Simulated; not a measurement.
# AlP (F-43m): reference runs

How does AlP come out in PBEsol? The cell is run as given.

Program: an electronic-structure code. These are calculated values, not measurements. Logs are shortened: lines on timing, memory, paths and dates and some standing lists are left out, and cuts for length are marked.

**Experimental background.**

A printed reference work, data compilation reports, for a bulk crystal of AlP at 4.2 K: band gap 2.505 eV (indirect).

The runs below are set against these values where they give the same quantity.

**1. The crystal as given**

Symmetry: F-43m, No. 216, cubic system. Conventional cell: a = 5.451 Å, b = 5.451 Å, c = 5.451 Å, α = 90.00°, β = 90.00°, γ = 90.00°. P (site symmetry -43m) is surrounded by 4 Al at 2.36 Å. Al (site symmetry -43m) has 4 P at 2.36 Å as nearest neighbours.

**2. Single point, PBEsol**

Contents of input.yaml:

```yaml
crystal:
  lattice:
    - [0.0, 2.7255, 2.7255]
    - [2.7255, 0.0, 2.7255]
    - [2.7255, 2.7255, 0.0]
  atoms:
    - { symbol: P, position: [0.75, 0.75, 0.75] }
    - { symbol: Al, position: [0.0, 0.0, 0.0] }
kpoints:
  mp_grid: { grid: [8, 8, 8] }
scf:
  occupations: { method: fermi_dirac, width: 0.05 }
hamiltonian:
  xc: pbesol
  pseudopotentials: { kind: all_electron, lapw: { basis_error: 0.001 } }
output:
  forces: true
  stress: true
  eigenvalues: true
  populations: true
```

Potentials or basis: all-electron LAPW, scalar-relativistic.

Launch:

```bash
> dft run input.yaml --threads 1 --pin off --max-ram 3072MiB --backend cpu --events-out ev --progress --plain --runs-dir out
```

What it wrote:

```text
Warning: RAYON_NUM_THREADS=1 ignored (pool sized by the plan → 1); use --threads N
P: projections on atomic orbitals take those of the free atom 1s2 2s2 2p6 3s2 3p3, of charge +0.00 (hamiltonian.pseudopotentials.projection_atoms)
Al: projections on atomic orbitals take those of the free atom 1s2 2s2 2p6 3s2 3p1, of charge +0.00 (hamiltonian.pseudopotentials.projection_atoms)
LAPW: plane waves up to 7.567 Å⁻¹, error target 1.0e-3 eV per atom; small_component_spin mean_spin; Al in spheres of 1.211 Å, 11 of its electrons in bands, Dirac shells []; P in spheres of 1.150 Å, 13 of its electrons in bands, Dirac shells [] (how accurate: hamiltonian.pseudopotentials.lapw.basis_error, Limitations)
Engine: dft, x86_64-unknown-linux-gnu
Pseudopotentials: kind: all_electron
Pseudopotential: P, LAPW, valence charge 13, lapw/all_electron/scalar/gaussian/P, Koelling and Harmon's equation, gaussian nucleus
Pseudopotential: Al, LAPW, valence charge 11, lapw/all_electron/scalar/gaussian/Al, Koelling and Harmon's equation, gaussian nucleus
Functional definition: PBEsol
  exchange = pbesol_x
  correlation = pbesol_c
Crystal: 2 atoms, lattice volume = 40.492 Å³
Basis set: ecut = 218.1525754129513 eV, 307 PW (Γ), exchange–correlation at level 2
Bands: 16, of which v1, the nominal top of the filled ones, is band 12 counted from 1 (11 counted from 0)
Symmetry: 24 space group operations
Space group: F-43m (ITA 216), of the structure as read, at distance tolerance 3.4e-5 Å
k-points: 29 of 512 (time reversal used)
Non-local potential: P, projectors of the file, none
Non-local potential: Al, projectors of the file, none
Initial density: superposition of atomic densities (chi_scale 0.1, normalization cell, long waves kept (reshape's long-wave potential 0.00 eV rms))
Initial wavefunctions: plane waves of lowest kinetic energy (no species holds an atomic orbital)
Functional: x = pbesol(κ = 0.804, μ = 0.12345679012345678), c = pbesol(β = 0.046)
iter 1 solved again at ethr=4.81e-3 eV; its pass at ethr=1.00e-1 eV (dr2=1.16e0 eV) is discarded
SCF iter   1: F=—  HF=-15889.436459 eV  |F-HF|=—  |Δ(HF+E_count)|=         —  Δρ=4.42e-2  dr2=1.16e0  ethr=4.81e-3  ⟨swp⟩=2.0  Hψ=3372  notcnv=0
preconditioner: auto → none  [insulator: Δε(μ)=2.140 eV  Ē_g=10.245 eV  σ=0.050 eV  W_gap=1.00  n_scr=14 (ndim 8)  ℏωp=16.5 eV  f_vac=0.000  D(μ)=0.00/eV (n_scr^D=0)  ε∞_Penn≈3.6]
iter 2 solved again at ethr=2.86e-4 eV; its pass at ethr=4.81e-3 eV (dr2=6.87e-2 eV) is discarded
SCF iter   2: F=—  HF=-15889.092300 eV  |F-HF|=—  |Δ(HF+E_count)|=   3.44e-1  Δρ=1.50e-2  dr2=6.84e-2  ethr=2.86e-4  ⟨swp⟩=2.0  Hψ=2358  notcnv=0
SCF iter   3: F=—  HF=-15889.076389 eV  |F-HF|=—  |Δ(HF+E_count)|=         —  Δρ=5.76e-3  dr2=1.11e-2  ethr=2.85e-4  ⟨swp⟩=2.0  Hψ=1305  notcnv=0
the basis was enlarged: its passes take 230.2 KiB over the memory plan, 1 of 1 planned eigensolver slots
SCF iter   4: F=—  HF=-15889.074955 eV  |F-HF|=—  |Δ(HF+E_count)|=   1.43e-3  Δρ=4.32e-4  dr2=4.36e-5  ethr=4.63e-5  ⟨swp⟩=2.0  Hψ=1190  notcnv=0
SCF iter   5: F=—  HF=-15889.074972 eV  |F-HF|=—  |Δ(HF+E_count)|=   1.70e-5  Δρ=6.22e-5  dr2=9.29e-7  ethr=1.82e-7  ⟨swp⟩=3.0  Hψ=1272  notcnv=0
SCF iter   6: F=-15889.074973 eV  HF=-15889.074973 eV  |F-HF|=4.20e-8  |Δ(HF+E_count)|=   3.43e-7  Δρ=1.24e-5  dr2=3.76e-8  ethr=3.87e-9  ⟨swp⟩=2.9  Hψ=1248  notcnv=0
SCF 1 converged in 6 iterations: F = -15889.074973 eV  dr2 = 3.76e-8
SCF converged after 6 iterations
Free energy (F): -15889.074973 eV
Harris-Foulkes:  -15889.074973 eV  (|F-HF|=4.20e-8)
Internal energy: -15889.074973 eV  (E = F + TS)
E sigma→0 (E₀):  -15889.074973 eV
Entropy (-TS):   -0.000000 eV (-0.000 meV/atom)
Fermi energy:    7.016095 eV
--- Per-component energies (eV) ---
  E_band       = -1507.230695
  E_kinetic    = 15932.795299
  E_xc         = -1109.454602
  E_electrostatic = -30712.415669  (all electrons and nuclei)
  E_smearing   = -0.000000  (= −TS)
  E_closure    = 0.000000  (closes the sum)
  E_atoms      = -15878.092778  (free atoms, spherical and without spin; not in F)
  Σ components = -15889.074973   (vs F -15889.074973, Δ=0.00e0)
  Basis errors (estimates in eV, not in F): energy 4.9e-4 per atom: plane waves 4.4e-4 (2.7e-4 summed), levels above the bands 7.8e-59, relativity 6.6e-9, radial functions 4.4e-5, core shells 2.0e-13; eigenvalues (radial functions only) 1.3e-6; not estimated: angular momenta, meshes, grids; target (lapw.basis_error) 1.0e-3; muffin-tin radii Al 1.211 Å, P 1.150 Å
--- Forces (eV/Å), atoms counted from 1 ---
  atom   1  P      0.00000000    -0.00000000     0.00000000
  atom   2  Al    -0.00000000     0.00000000    -0.00000000
  max |Σ_I F_I| component: 9.25e-18 eV/Å
--- Stress (GPa, compression-positive) ---
        0.896041       0.000000      -0.000000
        0.000000       0.896041       0.000000
       -0.000000       0.000000       0.896041
  P = ⅓ Tr σ = 0.8960 GPa (8.960 kbar)
--- Band table (eV; the first three rows and the last of 29) ---
  k-point 0: bands = ["-160.1378", "-110.8660", "-110.8660", "-110.8660", "-95.7741", "-57.4527", "-57.4527", "-57.4527", "-5.2655", "6.2904", "6.2904", "6.2904", "9.5257", "10.7995", "10.7995", "10.7995"]
  k-point 1: bands = ["-160.1378", "-110.8660", "-110.8660", "-110.8660", "-95.7741", "-57.4528", "-57.4527", "-57.4527", "-5.0909", "5.0467", "6.1398", "6.1398", "9.9418", "11.0855", "11.0855", "11.3277"]
  k-point 2: bands = ["-160.1378", "-110.8660", "-110.8660", "-110.8660", "-95.7741", "-57.4529", "-57.4527", "-57.4527", "-4.5988", "3.0748", "5.8422", "5.8422", "9.5510", "11.3849", "11.3849", "13.1565"]
  k-point 28: bands = ["-160.1378", "-110.8660", "-110.8659", "-110.8659", "-95.7741", "-57.4530", "-57.4529", "-57.4529", "-2.8295", "1.3380", "3.0502", "3.4118", "10.5102", "12.2131", "12.3286", "12.5981"]
--- Löwdin populations: 2 sites ---
  site symbol       q [e]
     0      P     15.2952
     1     Al     12.6467
  spilling = 0.002076 (of n_electrons = 28.000000)
```

Wall time 4.3 s (1 thread of Intel Xeon Platinum 8375C at 2.90GHz (Ice Lake), shared host); peak memory 0.27 GiB.

What came out:

```yaml
Free_energy: -15889.0750 eV
Pressure: 0.9 GPa
Band_gap_on_the_k_mesh: 1.43 eV, indirect (least direct gap 3.24 eV)
Loewdin_charges: P -0.30; Al +0.35 e
```

Levels at points of the mesh, in eV from the valence-band top:
| k point | band 9 | band 10 | band 11 | band 12 | band 13 | band 14 | band 15 | band 16 |
| --- | --- | --- | --- | --- | --- | --- | --- | --- |
| (0.00, 0.00, 0.00) | -11.56 | 0.00 | 0.00 | 0.00 | 3.24 | 4.51 | 4.51 | 4.51 |
| (0.00, 0.00, -0.50) | -9.85 | -5.60 | -0.77 | -0.77 | 2.75 | 4.74 | 4.74 | 8.10 |
| (0.00, -0.50, -0.50) | -9.17 | -5.36 | -2.13 | -2.13 | 1.43 | 2.37 | 11.03 | 11.03 |

**3. Comparison with measurements**

Step 2. Measured gap of AlP: 2.505 eV (indirect; 4.2 K; a printed reference work, data compilation). This calculation gives 1.43 eV (-1.07 eV). The value is that of PBEsol on a finite k mesh, which can miss the band edges, without temperature or zero-point motion. Semilocal functionals fall short of measured gaps as a rule.
